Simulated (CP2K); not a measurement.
TiAu in CP2K: convergence with cutoff ry

The system is TiAu.

```
Au Ti
1.0
     2.98648    0.00000    0.00000
    -1.49324    2.58636    0.00000
     0.00000    0.00000    4.55402
Au Ti
1 1
Cartesian
  0.0000 1.7117 2.2784
  -0.0054 -0.0175 0.0101
```

The cell comes from a database or a generator and needn't be the stable form of this composition.

The cell isn't the ideal one: atoms moved at random, drawn with an rms of 0.02 Å.

```yaml
Program: CP2K 2026.2
Task: single point
Functional: PBE
Potentials_or_basis: POTENTIAL_UZH Au GTH-PBE-q11, Ti GTH-PBE-q12; TZVP-MOLOPT-PBE-GTH basis
Density_cutoff: 1361 eV
k_mesh: 8 × 8 × 5
Occupations: fermi-dirac, width 0.05 eV
Spin: no spin polarisation
```

These are the settings of the first run; the series varies cutoff ry, with any setting tied to it.

Hardware: 1 thread of Arm Neoverse V1 (shared host).

Q: The values tried are 100 Ry, 150 Ry, 210 Ry, 280 Ry, 350 Ry, 420 Ry, 500 Ry, 620 Ry, 800 Ry, loosest first. From which on does the energy stay within 1 meV/atom of the tightest run that finished?

A: From 280 Ry on.

| cutoff ry | energy less the tightest run, at zero smearing (meV/atom) | pressure (GPa) | SCF cycles | CPU time (s) | peak memory (GiB) |
| --- | --- | --- | --- | --- | --- |
| 100 Ry | -85.93 | - | 15 | 96 | 0.34 |
| 150 Ry | 5.36 | 1.03 | 15 | 99 | 0.34 |
| 210 Ry | 3.15 | 0.84 | 15 | 96 | 0.35 |
| 280 Ry | 0.84 | 0.81 | 15 | 100 | 0.36 |
| 350 Ry | 0.04 | 0.84 | 15 | 98 | 0.37 |
| 420 Ry | -0.01 | 0.84 | 15 | 110 | 0.39 |
| 500 Ry | 0.01 | 0.84 | 15 | 100 | 0.41 |
| 620 Ry | 0.00 | 0.84 | 15 | 99 | 0.42 |
| 800 Ry | 0.00 | 0.84 | 15 | 100 | 0.47 |

Against the tightest run, the pressure stays within 0.1 GPa from 210 Ry on. The tightest run that finished is the yardstick and may itself not be fully converged.

Caveat, for the tightest run too: the basis of atomic orbitals isn't converged, which shifts pressures, moduli and gaps. The run has no spin-orbit coupling, so splittings on Au are missing.
